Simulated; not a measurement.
**Orbital-resolved density of states of VPbO$_{3}$**

```xyz
5
Lattice="3.8001 0.0000 0.0000 0.0000 3.8001 0.0000 0.0000 0.0000 4.6703" Properties=species:S:1:pos:R:3 pbc="T T T"
V     0.0000    0.0000    0.0000
Pb    1.9000    1.9000    2.6658
O     1.9000    0.0000    4.1127
O     0.0000    1.9000    4.1127
O     0.0000    0.0000    1.6720
```

Atom numbers follow the list: V1, Pb2, O3, O4, O5.

The cell is a measured one (Crystallography Open Database entry 4000425); the temperature and pressure of the measurement aren't taken into account, and nothing was relaxed.

Semilocal functionals without U often leave such compounds metallic or with too small a gap, and the real magnetic order may differ.

The magnetic state is the one reached from the start moments; no search over orders was made, so it needn't be the ground state.

Spin–orbit coupling is left out, though it moves levels of the heavy atoms by tenths of an eV or more.

These are results of DFT, PBE, all-electron LAPW, scalar-relativistic, not measurements.

The runs use a Γ-centred 9×9×8 k mesh, Fermi–Dirac smearing of 0.05 eV, basis error target 1 meV/atom, spin-polarised from start moments V1 1.5 μB, ending with a cell moment of 1.00 μB.

States per eV for one atom of each kind, in 0.4 eV bins named by their centres, from the Fermi level, projected on a minimal set of Löwdin-orthogonalised atomic shells; orbitals are real harmonics on the Cartesian axes, equal curves share a column, and empty bins are left out, as is all above 8.3 eV, near the top of the computed bands.

V1 3d:

```
# E all all_up all_dn dz2_up dz2_dn dxz_up=dyz_up dxz_dn=dyz_dn dx2-y2_up dx2-y2_dn dxy_up dxy_dn
-9.5 0.02 0.01 0.01 0.00 0.00 0.00 0.00 0.00 0.00 0.01 0.01
-9.1 0.18 0.10 0.09 0.03 0.03 0.02 0.02 0.00 0.00 0.03 0.03
-8.7 0.02 0.01 0.01 0.01 0.01 0.00 0.00 0.00 0.00 0.00 0.00
-7.1 0.05 0.04 0.01 0.02 0.00 0.00 0.00 0.01 0.00 0.00 0.00
-6.7 0.63 0.37 0.26 0.10 0.09 0.07 0.04 0.10 0.08 0.03 0.01
-6.3 0.78 0.42 0.36 0.03 0.03 0.14 0.11 0.07 0.08 0.03 0.02
-5.9 0.84 0.48 0.36 0.09 0.04 0.13 0.11 0.09 0.07 0.04 0.02
-5.5 1.00 0.48 0.52 0.20 0.20 0.07 0.09 0.12 0.14 0.02 0.01
-5.1 0.67 0.36 0.31 0.13 0.13 0.06 0.05 0.05 0.06 0.05 0.01
-4.7 0.39 0.21 0.18 0.04 0.05 0.04 0.04 0.02 0.02 0.06 0.04
-4.3 0.33 0.20 0.13 0.02 0.02 0.04 0.03 0.03 0.02 0.07 0.04
-3.9 0.28 0.15 0.13 0.01 0.01 0.03 0.02 0.04 0.04 0.05 0.03
-3.5 0.21 0.13 0.08 0.00 0.00 0.02 0.01 0.02 0.01 0.07 0.04
-3.1 0.12 0.07 0.05 0.01 0.00 0.01 0.01 0.01 0.01 0.03 0.02
-2.7 0.17 0.10 0.08 0.01 0.01 0.03 0.02 0.00 0.00 0.03 0.02
-2.3 0.04 0.02 0.02 0.00 0.00 0.01 0.01 0.00 0.00 0.01 0.00
-1.5 0.03 0.03 0.00 0.00 0.00 0.00 0.00 0.00 0.00 0.03 0.00
-1.1 0.27 0.27 0.00 0.00 0.00 0.00 0.00 0.00 0.00 0.27 0.00
-0.7 0.46 0.46 0.00 0.00 0.00 0.00 0.00 0.00 0.00 0.46 0.00
-0.3 1.12 1.12 0.00 0.00 0.00 0.05 0.00 0.00 0.00 1.02 0.00
0.1 1.20 1.20 0.00 0.04 0.00 0.48 0.00 0.11 0.00 0.08 0.00
0.5 1.89 1.50 0.39 0.07 0.02 0.63 0.14 0.11 0.04 0.07 0.04
0.9 3.75 1.08 2.67 0.12 0.10 0.45 0.93 0.05 0.20 0.00 0.51
1.3 2.08 0.33 1.75 0.21 0.13 0.05 0.38 0.02 0.09 0.00 0.77
1.7 1.92 0.46 1.46 0.31 0.20 0.02 0.26 0.10 0.03 0.00 0.70
2.1 1.62 1.01 0.61 0.52 0.31 0.04 0.04 0.40 0.15 0.00 0.08
2.5 1.53 0.50 1.03 0.13 0.53 0.03 0.06 0.31 0.37 0.00 0.01
2.9 0.69 0.25 0.44 0.05 0.13 0.01 0.03 0.18 0.24 0.00 0.00
3.3 0.88 0.42 0.46 0.08 0.13 0.01 0.02 0.32 0.28 0.00 0.01
3.7 0.46 0.10 0.35 0.00 0.05 0.01 0.02 0.09 0.26 0.00 0.01
4.1 0.21 0.08 0.13 0.01 0.01 0.01 0.01 0.05 0.09 0.00 0.01
4.5 0.11 0.03 0.08 0.00 0.01 0.00 0.01 0.02 0.05 0.00 0.01
4.9 0.08 0.03 0.05 0.00 0.00 0.00 0.00 0.01 0.01 0.01 0.03
5.3 0.03 0.01 0.02 0.00 0.00 0.00 0.00 0.00 0.00 0.00 0.01
```

Pb2 6p:

```
# E all all_up all_dn pz_up pz_dn px_up=py_up px_dn=py_dn
-9.5 0.01 0.00 0.00 0.00 0.00 0.00 0.00
-9.1 0.05 0.03 0.03 0.01 0.01 0.01 0.01
-8.7 0.01 0.00 0.00 0.00 0.00 0.00 0.00
-7.1 0.04 0.03 0.01 0.00 0.00 0.01 0.00
-6.7 0.41 0.22 0.19 0.04 0.03 0.09 0.08
-6.3 0.38 0.18 0.20 0.04 0.04 0.07 0.08
-5.9 0.29 0.13 0.16 0.06 0.06 0.04 0.05
-5.5 0.20 0.09 0.10 0.05 0.06 0.02 0.02
-5.1 0.15 0.08 0.07 0.02 0.02 0.03 0.02
-4.7 0.12 0.06 0.06 0.01 0.01 0.02 0.03
-4.3 0.11 0.05 0.06 0.02 0.02 0.02 0.02
-3.9 0.08 0.04 0.04 0.01 0.02 0.01 0.01
-3.5 0.11 0.06 0.06 0.03 0.03 0.01 0.01
-3.1 0.12 0.06 0.06 0.04 0.04 0.01 0.01
-2.7 0.20 0.09 0.11 0.07 0.09 0.01 0.01
-2.3 0.06 0.03 0.04 0.02 0.03 0.00 0.00
-1.9 0.01 0.01 0.01 0.00 0.01 0.00 0.00
-1.1 0.01 0.01 0.00 0.00 0.00 0.00 0.00
-0.7 0.03 0.03 0.00 0.02 0.00 0.00 0.00
-0.3 0.11 0.11 0.00 0.08 0.00 0.02 0.00
0.1 0.08 0.08 0.00 0.02 0.00 0.03 0.00
0.5 0.10 0.07 0.03 0.03 0.00 0.02 0.01
0.9 0.17 0.03 0.14 0.00 0.02 0.01 0.06
1.3 0.15 0.03 0.13 0.01 0.07 0.01 0.03
1.7 0.22 0.08 0.14 0.04 0.10 0.02 0.02
2.1 0.35 0.20 0.15 0.08 0.06 0.06 0.04
2.5 0.41 0.15 0.26 0.02 0.10 0.07 0.08
2.9 0.37 0.16 0.21 0.05 0.02 0.06 0.09
3.3 1.21 0.71 0.49 0.26 0.17 0.23 0.16
3.7 0.98 0.42 0.56 0.10 0.15 0.16 0.21
4.1 1.41 0.79 0.62 0.29 0.22 0.25 0.20
4.5 1.50 0.71 0.79 0.34 0.33 0.18 0.23
4.9 2.21 1.20 1.01 0.42 0.41 0.39 0.30
5.3 1.72 0.76 0.96 0.05 0.12 0.35 0.42
5.7 0.21 0.09 0.12 0.00 0.00 0.05 0.06
7.7 0.01 0.01 0.00 0.00 0.00 0.00 0.00
```

O3 2p:

```
# E all all_up all_dn pz_up pz_dn px_up px_dn py_up py_dn
-9.5 0.06 0.04 0.02 0.00 0.00 0.00 0.00 0.04 0.02
-9.1 0.48 0.24 0.24 0.10 0.09 0.00 0.00 0.14 0.15
-8.7 0.12 0.05 0.06 0.03 0.04 0.00 0.00 0.02 0.02
-7.1 0.08 0.07 0.02 0.01 0.00 0.05 0.01 0.01 0.00
-6.7 1.08 0.58 0.49 0.10 0.09 0.41 0.35 0.08 0.05
-6.3 1.13 0.57 0.56 0.09 0.09 0.34 0.34 0.14 0.12
-5.9 1.03 0.51 0.52 0.12 0.11 0.29 0.29 0.10 0.12
-5.5 0.86 0.38 0.49 0.05 0.07 0.25 0.34 0.08 0.08
-5.1 0.64 0.33 0.31 0.07 0.06 0.14 0.17 0.11 0.08
-4.7 0.89 0.42 0.47 0.18 0.19 0.12 0.14 0.12 0.14
-4.3 1.17 0.60 0.57 0.36 0.35 0.14 0.11 0.10 0.11
-3.9 1.42 0.68 0.74 0.44 0.49 0.07 0.08 0.17 0.17
-3.5 1.23 0.63 0.59 0.28 0.24 0.06 0.06 0.29 0.29
-3.1 0.76 0.33 0.43 0.07 0.08 0.04 0.05 0.22 0.30
-2.7 0.88 0.43 0.45 0.13 0.13 0.02 0.02 0.29 0.29
-2.3 0.25 0.10 0.16 0.03 0.04 0.00 0.00 0.07 0.12
-1.9 0.02 0.01 0.01 0.01 0.01 0.00 0.00 0.01 0.01
-1.1 0.01 0.01 0.00 0.00 0.00 0.00 0.00 0.01 0.00
-0.7 0.04 0.04 0.00 0.00 0.00 0.00 0.00 0.04 0.00
-0.3 0.11 0.11 0.00 0.00 0.00 0.00 0.00 0.11 0.00
0.1 0.03 0.03 0.00 0.02 0.00 0.00 0.00 0.01 0.00
0.5 0.06 0.06 0.01 0.02 0.00 0.02 0.00 0.02 0.00
0.9 0.14 0.09 0.06 0.01 0.03 0.07 0.01 0.00 0.02
1.3 0.12 0.03 0.09 0.02 0.01 0.02 0.04 0.00 0.03
1.7 0.15 0.05 0.10 0.03 0.02 0.02 0.04 0.00 0.04
2.1 0.17 0.12 0.05 0.06 0.03 0.05 0.02 0.01 0.01
2.5 0.19 0.08 0.12 0.02 0.05 0.06 0.05 0.01 0.01
2.9 0.12 0.05 0.06 0.01 0.01 0.04 0.05 0.00 0.01
3.3 0.29 0.17 0.12 0.06 0.04 0.08 0.06 0.03 0.02
3.7 0.20 0.07 0.13 0.04 0.05 0.02 0.06 0.01 0.02
4.1 0.21 0.11 0.10 0.04 0.04 0.02 0.03 0.05 0.04
4.5 0.16 0.07 0.09 0.03 0.04 0.01 0.02 0.03 0.04
4.9 0.23 0.12 0.11 0.03 0.03 0.01 0.01 0.08 0.08
5.3 0.11 0.04 0.07 0.01 0.01 0.00 0.00 0.04 0.06
5.7 0.01 0.00 0.01 0.00 0.00 0.00 0.00 0.00 0.00
```

O5 2p:

```
# E all all_up all_dn pz_up pz_dn px_up=py_up px_dn=py_dn
-9.1 0.27 0.14 0.14 0.02 0.02 0.06 0.06
-8.7 0.08 0.04 0.05 0.01 0.02 0.01 0.02
-7.1 0.09 0.07 0.02 0.06 0.02 0.01 0.00
-6.7 0.89 0.45 0.43 0.27 0.29 0.09 0.07
-6.3 0.79 0.37 0.42 0.06 0.11 0.15 0.16
-5.9 0.99 0.53 0.46 0.17 0.07 0.18 0.20
-5.5 1.80 0.85 0.95 0.49 0.52 0.18 0.22
-5.1 2.18 1.05 1.13 0.42 0.50 0.31 0.31
-4.7 1.66 0.76 0.90 0.18 0.21 0.29 0.34
-4.3 1.21 0.64 0.57 0.10 0.10 0.27 0.24
-3.9 0.64 0.30 0.34 0.03 0.03 0.14 0.16
-3.5 0.52 0.28 0.24 0.01 0.01 0.13 0.12
-3.1 0.16 0.08 0.08 0.01 0.00 0.04 0.04
-2.7 0.24 0.11 0.13 0.01 0.01 0.05 0.06
-2.3 0.12 0.05 0.07 0.00 0.00 0.02 0.03
-1.9 0.03 0.01 0.02 0.00 0.00 0.01 0.01
-0.3 0.01 0.01 0.00 0.00 0.00 0.00 0.00
0.1 0.18 0.18 0.00 0.01 0.00 0.08 0.00
0.5 0.37 0.33 0.04 0.02 0.00 0.16 0.02
0.9 0.53 0.22 0.31 0.03 0.02 0.10 0.14
1.3 0.23 0.07 0.16 0.05 0.02 0.01 0.07
1.7 0.24 0.09 0.14 0.08 0.04 0.01 0.05
2.1 0.29 0.20 0.09 0.17 0.07 0.01 0.01
2.5 0.27 0.09 0.18 0.06 0.15 0.01 0.02
2.9 0.13 0.05 0.08 0.02 0.05 0.01 0.02
3.3 0.15 0.07 0.08 0.04 0.05 0.01 0.02
3.7 0.12 0.04 0.07 0.01 0.03 0.02 0.02
4.1 0.12 0.07 0.05 0.01 0.01 0.03 0.02
4.5 0.10 0.05 0.06 0.01 0.01 0.02 0.03
4.9 0.12 0.06 0.05 0.00 0.00 0.03 0.02
5.3 0.08 0.03 0.04 0.00 0.00 0.02 0.02
5.7 0.01 0.01 0.01 0.00 0.00 0.00 0.00
```

Pb2 6s:

```
# E all all_up all_dn
-9.5 0.15 0.10 0.05
-9.1 2.06 1.03 1.04
-8.7 0.61 0.27 0.34
-6.7 0.01 0.01 0.00
-6.3 0.01 0.01 0.00
-5.9 0.03 0.02 0.01
-5.5 0.08 0.04 0.03
-5.1 0.04 0.02 0.02
-4.7 0.06 0.04 0.02
-4.3 0.16 0.09 0.07
-3.9 0.12 0.06 0.06
-3.5 0.17 0.09 0.08
-3.1 0.24 0.12 0.12
-2.7 0.52 0.24 0.28
-2.3 0.17 0.07 0.10
-1.9 0.03 0.01 0.02
-0.3 0.01 0.01 0.00
0.5 0.01 0.01 0.00
0.9 0.01 0.00 0.00
1.7 0.01 0.00 0.00
2.1 0.01 0.01 0.01
2.5 0.02 0.00 0.01
2.9 0.01 0.01 0.00
3.3 0.08 0.04 0.03
3.7 0.03 0.01 0.02
4.1 0.03 0.02 0.01
4.5 0.03 0.01 0.01
4.9 0.05 0.02 0.02
5.3 0.01 0.00 0.01
7.7 0.01 0.00 0.00
```

The run behind this (5 atoms in its input) took 9 min of wall time on 2 threads (processor not recorded). The program was a development build.
